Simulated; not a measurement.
## HgSe: convergence with k mesh

Input of the first run (k mesh 3 × 3 × 3); the others differ in this setting and in those tied to it:

The input input.yaml:

```yaml
crystal:
  lattice:
    - [0.0, 2.904612, 2.904612]
    - [2.904612, 0.0, 2.904612]
    - [2.904612, 2.904612, 0.0]
  atoms:
    - { symbol: Hg, position: [0.0, 0.0, 0.0] }
    - { symbol: Se, position: [0.5, 0.5, 0.5] }
hamiltonian:
  xc: pbe
  pseudopotentials: { kind: paw, level: accurate }
kpoints:
  mp_grid: { grid: [3, 3, 3] }
scf:
  occupations: { method: fermi_dirac, width: 0.05 }
output:
  forces: true
  stress: true
  eigenvalues: true
```

Potentials or basis: built-in PAW earlier set.

Run with:

```console
$ dft run input.yaml --threads 2 --pin off --max-ram 5632MiB --backend cpu --events-out ev --progress --plain --runs-dir out
```

Measurements of this composition are mostly on another form, of space group No. 216.

Hardware: 2 threads of Arm Neoverse V1 (shared host).

```csv
k mesh,"energy less the tightest run, at zero smearing (meV/atom)",pressure (GPa),SCF cycles,CPU time (s),peak memory (GiB)
3 × 3 × 3,229.52,1.92,8,2,0.4
4 × 4 × 4,25.81,0.35,8,2.9,0.42
5 × 5 × 5,1.85,-0.35,7,3,0.43
6 × 6 × 6,7.40,-0.60,7,4,0.45
7 × 7 × 7,0.24,-0.35,7,4.6,0.46
9 × 9 × 9,-4.20,-0.52,7,7,0.48
11 × 11 × 11,-2.48,-0.41,7,11,0.53
13 × 13 × 13,0.00,-0.41,7,15,0.6
```

Against the tightest run, the pressure stays within 0.1 GPa from 11 × 11 × 11 on. Not settled before the last step: the energy (to 1 meV/atom). Meshes of other sizes hit other points, so gaps and Fermi surfaces needn't settle smoothly. The tightest run that finished is the yardstick and may itself not be fully converged.

The run has no spin-orbit coupling, so splittings on Hg are missing.
